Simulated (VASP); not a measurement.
Crystal: SnAu (Yuanjiangite).

```
Sn Au
1.0
     4.32830    0.00000    0.00000
    -2.16415    3.74841    0.00000
     0.00000    0.00000    5.56301
Sn Au
2 2
Direct
  0.33333 0.66667 0.25000
  0.66667 0.33333 0.75000
  0.00000 0.00000 0.00000
  0.00000 0.00000 0.50000
```

Base run:

- Program: VASP 6.6.1
- Functional: PBEsol
- Potentials or basis: VASP PAW PBE potentials, release 64 (Sn_d, Au)
- Cutoff: 520 eV
- k mesh: 12 × 12 × 7
- Occupations: methfessel-paxton, width 0.1 eV
- Spin: no spin polarisation

Its results: pressure -0.1 GPa.

The run is repeated on the same cell with these changes: spin from no spin polarisation to spin-orbit coupling, no magnetisation. What comes out?

Pressure -0.7 GPa.

Caveats: the PAW data sets were made with another functional, which shifts forces and pressure a little.

Run times: of two timed runs behind this (inputs of 4 atoms), the shorter took 43 s of wall time and the longer 3.6 min, on 4 MPI ranks of Intel Xeon Platinum 8559C (Emerald Rapids). The hosts were shared with other jobs, which can slow a run.
